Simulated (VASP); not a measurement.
# Precision mode: 13 tests in VASP, phonons at the zone centre

In 13 series on 11 materials only this choice changed; each option is compared with the first row's run of the same material. Wanted: optical modes within 2 cm⁻¹; in other series: optical modes within 5 cm⁻¹.

| Precision mode | Runs | Within half of the tolerance | Further off | No result | Median time against the first row |
|---|---|---|---|---|---|
| Accurate | 13 | 13 | 0 | 0 | 1 |
| Normal | 13 | 8 | 5 | 0 | 0.62 |
| Single | 13 | 6 | 7 | 0 | 0.86 |

Times are compared on one kind of processor with the same number of cores, for runs of at least five seconds.

«Single» is the riskiest: 7 of its 13 runs are further off or give no result. A miss can also stem from a series' other settings, which are as loose as its accuracy allows.

Materials: BN, C, GaAs, GaN, Li₂S, MgO, Mg₂Ge, Ni₃Si, PbTe, Si, TlBr.

Cost: 13 timed runs behind this (inputs of 2 to 4 atoms) needed 73 s to 68 min of wall time each (median 4.4 min), on 2 to 4 MPI ranks of various AMD EPYC and Intel Xeon processors. Launch command of the longest: `mpirun -np 4 vasp_std > vasp.out`. The hosts were shared with other jobs.
